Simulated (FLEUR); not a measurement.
# Sn (Fd-3m) in FLEUR: notebook, part 2 of 2

FLEUR MaX-R8.1 (later development tree). Earlier steps stand in the parts before.

### Step 5. Equation of state, PBE, 33.80 Å³/atom

The input, inp.xml:

```xml
<?xml version="1.0" encoding="UTF-8" standalone="no"?>
<fleurInput fleurInputVersion="0.39">
   <comment>
      Sn                                                                                                  
   </comment>
   <calculationSetup>
      <cutoffs Kmax="4.0" Gmax="20.0" GmaxXC="20.0" numbands="0"/>
      <scfLoop itmax="60" minDistance="0.00001" maxIterBroyd="15" imix="Anderson" alpha="0.05" precondParam="0.0" spinf="2.0" sdNocoIR="T"/>
      <coreElectrons ctail="T" frcor="F" kcrel="0" coretail_lmax="0"/>
      <xcFunctional name="pbe" relativisticCorrections="F"/>
      <magnetism jspins="1"/>
      <soc l_soc="F" theta="0.0" phi="0.0" spav="F"/>
      <expertModes spex="0" secvar="F"/>
      <geometryOptimization l_f="F" forcealpha="1.0" forcemix="BFGS" epsdisp="0.00001" epsforce="0.00001"/>
      <ldaU l_linMix="F" mixParam="0.05" spinf="1.0"/>
   </calculationSetup>
   <cell>
      <bzIntegration valenceElectrons="44.0" mode="hist" fermiSmearingEnergy="0.00183747">
         <kPointListSelection listName="default-1"/>
         <!-- k-points included here -->
         <xi:include xmlns:xi="http://www.w3.org/2001/XInclude" href="kpts.xml"> </xi:include>
      </bzIntegration>
      <!-- symmetry operations included here -->
      <xi:include xmlns:xi="http://www.w3.org/2001/XInclude" href="sym.xml"> </xi:include>
      <bulkLattice scale="1.0000000000">
         <bravaisMatrix>
            <row-1>    0.0000000000000000     6.1101323589473129     6.1101323589473129</row-1>
            <row-2>    6.1101323589473129     0.0000000000000000     6.1101323589473129</row-2>
            <row-3>    6.1101323589473129     6.1101323589473129     0.0000000000000000</row-3>
         </bravaisMatrix>
      </bulkLattice>
   </cell>
   <atomSpecies>
      <species name="Tin (Sn)" element="Sn" atomicNumber="50">
         <mtSphere radius="2.38" gridPoints="811" logIncrement="0.016"/>
         <atomicCutoffs lmax="7" lnonsphr="5"/>
         <electronConfig flipSpins="F">
            <coreConfig>(1s1/2) (2s1/2) (2p1/2) (2p3/2) (3s1/2) (3p1/2) (3p3/2) (3d3/2) (3d5/2)</coreConfig>
            <valenceConfig>(4s1/2) (4p1/2) (4p3/2) (5s1/2) (4d3/2) (4d5/2) (5p1/2) (5p3/2)</valenceConfig>
            <stateOccupation state="(5p1/2)" spinUp="0.333333" spinDown="0.333333"/>
            <stateOccupation state="(5p3/2)" spinUp="0.666667" spinDown="0.666667"/>
         </electronConfig>
         <energyParameters s="5" p="5" d="4" f="4"/>
         <lo type="SCLO" l="0" n="4" eDeriv="0"/>
         <lo type="SCLO" l="1" n="4" eDeriv="0"/>
         <lo type="SCLO" l="1" n="4" eDeriv="1"/>
         <lo type="SCLO" l="2" n="4" eDeriv="2"/>
         <lo type="SCLO" l="3" n="4" eDeriv="2"/>
      </species>
   </atomSpecies>
   <atomGroups>
      <atomGroup species="Tin (Sn)">
         <relPos label="                   1">-3.000/8.000 -3.000/8.000 -3.000/8.000</relPos>
         <relPos label="                   2">3.000/8.000 3.000/8.000 3.000/8.000</relPos>
         <force calculate="T" relaxXYZ="TTT"/>
      </atomGroup>
   </atomGroups>
   <output dos="F" band="F" slice="F">
      <checks vchk="F" cdinf="F"/>
      <bandDOS minEnergy="-.5*Htr" maxEnergy="0.5*Htr" sigma="0.015" storeEVData="T"/>
      <vacuumDOS vacdos="F" integ="F" star="F" nstars="0" locx1="0.0" locy1="0.0" locx2="0.0" locy2="0.0" nstm="0" tworkf="0.0"/>
      <unfoldingBand unfoldBand="F" supercellX="1" supercellY="1" supercellZ="1"/>
      <plotting iplot="0" polar="F">
         <plot TwoD="T" vec1="  1.0  0.0  0.0" vec2="  0.0  1.0  0.0" vec3="  0.0  0.0  1.0" zero="  0.0  0.0  0.0" file="plot"/>
      </plotting>
      <chargeDensitySlicing numkpt="0" minEigenval="0.0" maxEigenval="0.0" nnne="0" pallst="F"/>
      <specialOutput eonly="F"/>
      <moessbauerParams electricFieldGradient="T" isomerShift="T" coreHyperfine="T" valenceHyperfine="T"/>
      <magneticCircularDichroism mcd="F" energyLo="-10.0" energyUp="0.0"/>
   </output>
  <!-- We include the file relax.xml here to enable relaxations (see documentation) -->
  <xi:include xmlns:xi="http://www.w3.org/2001/XInclude" href="relax.xml"> <xi:fallback/> </xi:include>
</fleurInput>
```

On the command line:

```
> inpgen -f crystal.txt -profile fast
> # inp.xml edited to the form shown
> fleur_MPI
```

Wall time 32 s (1 thread of Arm Neoverse V1, shared host); peak memory 0.11 GiB.

It converged, with:

```
Free energy                                           : -336282.9538 eV
Band gap on the k mesh                                : none (metal or under the smearing width)
Valence electrons inside the program's atomic spheres : Sn 19.66 (radii Sn 2.38 bohr)
```

### Step 6. Equation of state, PBE, 35.16 Å³/atom (volume scaled by 1.04)

inp.xml, as its differences from that of step 5:

```diff
@@ -24,3 +24,3 @@
       <xi:include xmlns:xi="http://www.w3.org/2001/XInclude" href="sym.xml"> </xi:include>
-      <bulkLattice scale="1.0000000000">
+      <bulkLattice scale="1.0131594038">
          <bravaisMatrix>
```

Potentials or basis: all-electron, FLAPW.

On the command line:

```
> inpgen -f crystal.txt -profile fast
> # inp.xml edited to the form shown
> fleur_MPI
```

Wall time 33 s (1 thread of Arm Neoverse V1, shared host); peak memory 0.11 GiB.

Results (log left out):

```
Free energy                                           : -336283.0017 eV
Band gap on the k mesh                                : none (metal or under the smearing width)
Valence electrons inside the program's atomic spheres : Sn 19.63 (radii Sn 2.38 bohr)
```

### Step 7. Equation of state, PBE, 35.83 Å³/atom (volume scaled by 1.06)

inp.xml, as its differences from that of step 6:

```diff
@@ -24,3 +24,3 @@
       <xi:include xmlns:xi="http://www.w3.org/2001/XInclude" href="sym.xml"> </xi:include>
-      <bulkLattice scale="1.0131594038">
+      <bulkLattice scale="1.0196128224">
          <bravaisMatrix>
```

On the command line:

```
> inpgen -f crystal.txt -profile fast
> # inp.xml edited to the form shown
> fleur_MPI
```

Wall time 37 s (1 thread of Arm Neoverse V1, shared host); peak memory 0.12 GiB.

It converged, with:

| Property | Result |
| --- | --- |
| Free energy | -336283.0143 eV |
| Band gap on the k mesh | none (metal or under the smearing width) |
| Valence electrons inside the program's atomic spheres | Sn 19.62 (radii Sn 2.38 bohr) |

### Step 8. Equation of state, PBE

No new run: the results of the series are fitted here.

What came out:

```yaml
Equilibrium_volume: "36.73 Å³/atom (rough: see the caveat)"
Bulk_modulus: 40 GPa (rough)
```

Energy against volume, from the lowest point:
| volume (Å³/atom) | energy (meV/atom) |
| --- | --- |
| 31.775 | 101.92 |
| 32.451 | 72.85 |
| 33.803 | 30.26 |
| 35.155 | 6.29 |
| 35.831 | 0.00 |

Caveat: small basis for a fit; the minimum lies near or beyond the end of the volumes run.
